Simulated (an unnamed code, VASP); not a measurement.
# H4NF in VASP and in the unnamed code

```
CELL_PARAMETERS angstrom
4.43600 0.00000 0.00000
-2.21800 3.84169 0.00000
0.00000 0.00000 7.15800
ATOMIC_POSITIONS crystal
H 0.33333 0.66667 0.23080
H 0.66667 0.33333 0.73080
H 0.45830 0.54170 0.42140
H 0.91660 0.45830 0.92140
H 0.45830 0.91660 0.42140
H 0.54170 0.45830 0.92140
H 0.08340 0.54170 0.42140
H 0.54170 0.08340 0.92140
N 0.33333 0.66667 0.37350
N 0.66667 0.33333 0.87350
F 0.33333 0.66667 0.00000
F 0.66667 0.33333 0.50000
```

Alike in both runs: task electric field gradients; functional PBE; k mesh 5 × 5 × 3; occupations fermi-dirac, width 0.02 eV; no spin polarisation.

|  | VASP | unnamed code |
| --- | --- | --- |
| version | VASP 6.6.1 | unnamed code |
| potentials or method | VASP PAW PBE potentials, release 64 (H, N, F) | plane-wave PAW, scalar-relativistic |
| plane-wave cutoff (eV) | 520 | 420 |
| valence electrons in the cell | 32 | 32 |

```tsv
	VASP	unnamed code	unnamed code less VASP
gap on the k mesh at the Fermi level (eV)	5.96	5.96	+0.003
pressure (GPa)	4.2	4.5	+0.29
largest component of the traceless stress (GPa)	0.33	0.33	-0.002
rms of the force components (eV/Å)	0.543	0.550	+0.0062
Vzz of the field gradient on the site that differs most (V/Å²)	0.9	1.0	+0.10
```

Atom by atom the forces differ by 0.006 eV/Å (rms over components). The unnamed code warned: «xc_potential_rough_in_thin_density».

Caveats: an odd mesh through Γ misses points on the zone boundary, where band edges often lie; forces of over 1 eV/Å show positions far from the minimum, so gaps and moduli don't describe the material at rest.

Time and hardware:

- unnamed code: 6.6 s of wall time on 1 thread of an Intel Xeon Platinum 8488C (Sapphire Rapids), started by `dft run input.yaml --threads 1 --pin off --max-ram 2560MiB --backend cpu --events-out ev --progress --plain --runs-dir out`.

Each run was timed once on a shared host, so it is rough. A time includes anything else that the run computed. The unnamed code was a development build.
